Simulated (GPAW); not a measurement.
Crystal: Zn.

```
Zn
1.0
     0.00000    1.96478    1.96478
     1.96478    0.00000    1.96478
     1.96478    1.96478    0.00000
Zn
1
Cartesian
  0.0000 0.0000 0.0000
```

This isn't the form of Zn at room conditions, which is hcp.

| Property | Result |
| --- | --- |
| Program | GPAW 26.7.0 |
| Task | relaxation of cell and atoms |
| Functional | TPSS |
| Potentials or basis | GPAW PAW data sets (gpaw-data 1.2.1) |
| Cutoff | 600 eV |
| Basis | pw |
| k mesh | 10 × 10 × 10 |
| Occupations | fermi-dirac, width 0.05 eV |
| Spin | no spin polarisation |

At the start: pressure -5.0 GPa; volume 15.17 Å³/atom.

Q: Where does the relaxation end?

A: Over 4 steps the energy falls by 16.7 meV/atom and the volume is 14.18 Å³/atom (-6.5 %); space group Fm-3m (No. 225, to 0.05 Å).

The path:
```csv
step,energy change (eV),largest force (eV/Å),pressure (GPa),volume (Å³)
1,0.0000,0.0000,-4.98,15.17
2,-0.0082,0.0000,-3.68,14.87
3,-0.0167,0.0000,0.49,14.10
4,-0.0167,0.0000,-0.04,14.18
```

Final structure:
```cif
data_structure
_symmetry_space_group_name_H-M 'P 1'
_symmetry_Int_Tables_number 1
_cell_length_a 2.7170
_cell_length_b 2.7170
_cell_length_c 2.7170
_cell_angle_alpha 60.000
_cell_angle_beta 60.000
_cell_angle_gamma 60.000
_cell_volume 14.18
loop_
_atom_site_label
_atom_site_type_symbol
_atom_site_fract_x
_atom_site_fract_y
_atom_site_fract_z
_atom_site_occupancy
Zn1 Zn 0.00000 0.00000 0.00000 1
```

Caveat: the real-space grid changes only in steps as the cell moves; the PAW data sets were made with another functional, which shifts forces and pressure a little.

Cost: the TPSS cell relaxation behind this took 70 s (wall time) on one thread of Arm Neoverse V2. The host was shared with other jobs, which can slow a run.
